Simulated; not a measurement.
## Sensitivity of the gradients in Rb2Pb2O3 to the input

This input was run with an electronic-structure code:

```yaml
crystal:
  lattice:
    - [-4.3821096, 4.3821096, 4.3821096]
    - [4.3821096, -4.3821096, 4.3821096]
    - [4.3821096, 4.3821096, -4.3821096]
  atoms:
    - { symbol: Rb, position: [0.46835645, 0.46835645, 0.46835645] }
    - { symbol: Rb, position: [0.03164355, 0.5, 0.0] }
    - { symbol: Rb, position: [0.0, 0.03164355, 0.5] }
    - { symbol: Rb, position: [0.5, 0.0, 0.03164355] }
    - { symbol: Pb, position: [0.0037312, 0.0037312, 0.0037312] }
    - { symbol: Pb, position: [0.4962688, 0.5, 0.0] }
    - { symbol: Pb, position: [0.0, 0.4962688, 0.5] }
    - { symbol: Pb, position: [0.5, 0.0, 0.4962688] }
    - { symbol: O, position: [0.22557264, 0.97557264, 0.25] }
    - { symbol: O, position: [0.27442736, 0.52442736, 0.75] }
    - { symbol: O, position: [0.97557264, 0.25, 0.22557264] }
    - { symbol: O, position: [0.52442736, 0.75, 0.27442736] }
    - { symbol: O, position: [0.25, 0.22557264, 0.97557264] }
    - { symbol: O, position: [0.75, 0.27442736, 0.52442736] }
kpoints:
  mp_grid: { grid: [4, 4, 4] }
scf:
  occupations: { method: gaussian, width: 0.15 }
hamiltonian:
  xc: pbe
  pseudopotentials: { kind: paw }
output:
  forces: true
  stress: true
  populations: true
  efg:
    quadrupole_moments_barn: { Rb: 0.1335, O: -0.02558 }
    contact_densities: true
```

It converged. Of its output the block on the nuclei alone is shown, without the SCF iterations, energies, forces and stress (one atom of each set):

```
--- PAW observables at the nuclei: V_zz in 10²¹ V/m², potentials from the cell's mean, atoms counted from 1 ---
  atom   1  Rb V_zz =    +2.159472   η = 0.0000   by run symmetry: allowed   C_q = +6.9708 MHz
            electrostatic potential = -5307.702255 V   contact ρ = 361972.083271 e/Å³
  atom   5  Pb V_zz =   -25.766546   η = 0.0000   by run symmetry: allowed
            electrostatic potential = -17476.318412 V   contact ρ = 16532294.151903 e/Å³
  atom   9  O  V_zz =    +9.625673   η = 0.0751   by run symmetry: allowed   C_q = -5.9537 MHz
            electrostatic potential = -623.912812 V   contact ρ = 2159.036570 e/Å³
```

Problem. Can these gradients be trusted, and how do they compare with a run on standard settings?

Solution. They agree with the standard run. Against the standard input the change is `scf.occupations.method`: fermi_dirac → gaussian; `scf.occupations.width`: 0.02 → 0.15. A site carries the number of its first atom; V_zz in 10²¹ V/m².

```csv
site,atom,V_zz standard,η standard,V_zz here,η here
Rb,1,2.16,0.00,2.16,0.00
Pb,5,-25.8,0.00,-25.8,0.00
O,9,9.63,0.08,9.63,0.08
```

All printed values agree. The gap of 1.8 eV is far wider than the smearing, so the levels stay full or empty whatever the smearing's form; with a small gap this would fail. SCF iterations: 7 and 7.

On the reference run: The largest force is 0.3 eV/Å, so the atoms aren't at the calculated equilibrium and relaxing them would move these values. Spin–orbit coupling is left out, which by the program's warning shifts gradients at and beside Pb by some per cent, and by up to a factor of two.

Of two timed runs behind this (inputs of 14 atoms), the shorter took 14 s of wall time and the longer 15 s, on one thread of Intel Xeon 6975P-C (Granite Rapids). Launch command: `dft run input.yaml --threads 1 --pin off --max-ram 2560MiB --backend cpu --events-out ev --progress --plain --runs-dir out`. The hosts were shared with other jobs. The program was a development build.
